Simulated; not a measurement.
**Structure search for CdSe2**

Method: DFT PBE, scalar-relativistic, plane waves, PAW. Settings: cutoff 420 eV, Γ-centred meshes spaced at most about 0.3 Å⁻¹, and about 0.25 Å⁻¹ or finer for metals (2π included), Gaussian smearing. No spin polarisation.

The zero of energy is the elements' standard structures at the same level; no fitted shifts are applied.

All energies are static (0 K, no zero-point motion). Larger cells and other orderings weren't all tried, so the list isn't exhaustive. Weakly bound directions are ill-defined at this level, which has no dispersion term (R3m, I4_1/amd), and this can change margins and order among such cells. Kohn–Sham gaps at this level usually fall short of measured ones. The reference form of Se is held partly by dispersion forces, which this level lacks.

Invented guesses and database cells were relaxed alike, and ends that match in structure were merged. ΔE counts from the first row. Coordination counts Se atoms around Cd (those within 1.25 times the shortest such distance or 1.15 times the sum of covalent radii). The ends were matched against large subsets of the Crystallography Open Database and the Materials Project, so a missing match doesn't prove that a structure is unreported.

```tsv
#	reached from	type and space group	atoms	Å³/atom	coordination	ΔE (meV/atom)	gap on mesh (eV)	in databases
1	a Materials Project cell	pyrite, Pa-3 (No. 205)	12	25.5	Cd 6	0	0.70	Materials Project
2	3R molybdenite type (R3m)	R3m (No. 160)	3	27.3	Cd 6	275	0.00	no match
3	Ga2Cu type (P4/mmm)	P4/mmm (No. 123)	3	25.2	Cd 8	295	0.00	no match
4	ThSi2 type (I4_1/amd)	I4_1/amd (No. 141)	6	24.5	Cd 8	358	0.00	no match
```

The lowest: Space group Pa-3 (No. 205), cubic, a = 6.742 Å. Cd has 6 Se at 2.85 Å; Se is surrounded by 1 Se at 2.40 Å and 3 Cd at 2.85 Å. Its energy over the elements is −0.342 eV/atom. Whether it is stable depends on the other phases of the system, which aren't compared here. Materials Project cells can be hypothetical, and an observed structure of this formula, if there is one, may be missing.

```cif
data_structure
_symmetry_space_group_name_H-M 'Pa-3'
_symmetry_Int_Tables_number 205
_cell_length_a 6.7423
_cell_length_b 6.7423
_cell_length_c 6.7423
_cell_angle_alpha 90.000
_cell_angle_beta 90.000
_cell_angle_gamma 90.000
_cell_volume 306.49
loop_
_atom_site_label
_atom_site_type_symbol
_atom_site_symmetry_multiplicity
_atom_site_Wyckoff_symbol
_atom_site_fract_x
_atom_site_fract_y
_atom_site_fract_z
_atom_site_occupancy
Cd1 Cd 4 a 0.50000 0.50000 0.00000 1
Se1 Se 8 c 0.10260 0.89740 0.39740 1
```

The second: Space group R3m (No. 160), trigonal, a = 4.296 Å, c = 15.401 Å. Around Cd lie 6 Se at 2.81–2.82 Å; Se on its first site is surrounded by 1 Se at 2.66 Å and 3 Cd at 2.81 Å; around Se on its second site lie 1 Se at 2.66 Å and 3 Cd at 2.82 Å. Counting Se atoms around Cd, the first and the second both have Cd 6. The first holds Se–Se pairs (shortest 2.40 Å); in the second the shortest Se–Se distance is 2.66 Å, near bonding range too. Cells relaxed within their symmetry can be saddle points.

```
Cd Se
1.0
     2.14783    1.24005    5.13363
    -2.14783    1.24005    5.13363
     0.00000   -2.48011    5.13363
Cd Se
1 2
Direct
  0.99982 0.99982 0.99982
  0.24699 0.24699 0.24699
  0.41989 0.41989 0.41989
```

Some types were kept out of the candidates beforehand, so the set may lack a known form.
